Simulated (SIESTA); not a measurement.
Crystal: MnAu.

```
Au Mn
1.0
     3.18872    0.00000    0.00000
     0.00000    3.18872    0.00000
     0.00000    0.00000    3.30986
Au Mn
1 1
Cartesian
  0.0000 0.0000 0.0000
  1.5944 1.5944 1.6549
```

The cell comes from a database or a generator and needn't be the stable form of this composition.

```yaml
Program: SIESTA 5.4.2
Task: single point
Functional: PBEsol
Potentials_or_basis: PseudoDojo 0.4 standard (PBEsol files)
Basis: DZP (energy shift 0.003 Ry; two zetas on semicore shells)
Grid_cutoff: 800 Ry
Energy_shift: 0.003 Ry
k_mesh: 8 × 8 × 8
Occupations: fermi-dirac, width 0.05 eV
Spin: collinear spin, ferromagnetic start
Starting_moments: "[0.0, 4.0] μB"
```

On this cell: pressure -6.9 GPa; largest force under 0.003 eV/Å; net moment 4.15 μB per cell; site moments Au -0.21; Mn +4.36 μB; band gap on the k mesh none (metal or under the smearing width).

The same run follows on a disturbed copy (atoms moved at random, drawn with an rms of 0.05 Å):

```
Au Mn
1.0
     3.18872    0.00000    0.00000
     0.00000    3.18872    0.00000
     0.00000    0.00000    3.30986
Au Mn
1 1
Direct
  0.98159 0.99356 0.01002
  0.49892 0.50159 0.50343
```

**Question.** What does the disturbed cell give?

**Answer.** The energy (extrapolated to zero smearing) moves by +4.2 meV/atom; pressure -6.7 GPa; largest force 0.260 eV/Å; net moment 4.15 μB per cell; site moments Au -0.20; Mn +4.35 μB; band gap on the k mesh none (metal or under the smearing width).

Forces on the atoms (eV/Å):
```
Au   0.219  0.102 -0.096
Mn  -0.218 -0.103  0.096
```

Stress tensor (GPa, compression positive):
```
-6.54  0.10 -0.10
 0.10 -6.40 -0.02
-0.10 -0.02 -7.26
```

Caveats: short orbitals over semicore shells can move pressures by several GPa; the basis of atomic orbitals isn't converged, which shifts pressures, moduli and gaps.

Run times: of two timed runs behind this (PBEsol single point; inputs of 2 atoms), the shorter needed 76 s of wall time and the longer 79 s, on one thread of Arm Neoverse V2. Launch command: `siesta MnAu.fdf > MnAu.out 2>&1`. The hosts were shared with other jobs, which can slow a run.
